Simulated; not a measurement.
## Sb: the effect of target pressure

Crystal: Sb.

```
Sb
1.0
    -4.03001    4.03001    2.02549
     4.03001   -4.03001    2.02549
     4.03001    4.03001   -2.02549
Sb
4
Direct
  0.65126 0.15126 0.80253
  0.15126 0.34874 0.50000
  0.34874 0.84874 0.19747
  0.84874 0.65126 0.50000
```

This isn't the form of Sb at room conditions, which is rhombohedral.

Alike in all runs:

```yaml
Program: an electronic-structure code
Task: relaxation of cell and atoms
Functional: PBEsol
Potentials_or_basis: built-in PAW
Cutoff: "420 eV (not typed: the program's choice for these potentials)"
k_mesh: 7 × 7 × 7
Occupations: fermi-dirac, width 0.05 eV
Spin: no spin polarisation
```

Each run relaxes the cell or the atoms first.

| target pressure | relaxed volume (Å³/atom) |
| --- | --- |
| 0 GPa | ? |
| 2 GPa | 31.08 |
| 5 GPa | 29.58 |
| 10 GPa | 25.34 |
| 20 GPa | 23.43 |
| 30 GPa | 21.95 |

**Question.** What does the run with target pressure 0 GPa give?

**Answer.** Relaxed volume 32.32 Å³/atom.

Worked out: A parabola through the other rows of the relaxed volume, of slope -0.769 Å³/atom per GPa there, extrapolates to 32.57 Å³/atom, against the run's 32.32.

Caveats: the plane-wave basis is chosen anew once the cell has moved, so the energies of steps on either side of that aren't comparable; the PAW data sets come from PBE, with cores solved anew for the run's functional, which leaves a small shift of forces and pressure; the volume moved by over 15 % (some runs).

Run times: 6 timed runs behind this (PBEsol cell relaxation; inputs of 4 atoms) needed 22 s to 2.1 min of wall time each (median 71 s), on 2 threads of Arm Neoverse V2. Launch command: `dft run input.yaml --threads 2 --pin off --max-ram 5632MiB --backend cpu --events-out ev --progress --plain --runs-dir out`. The hosts were shared, and the program was a development build.
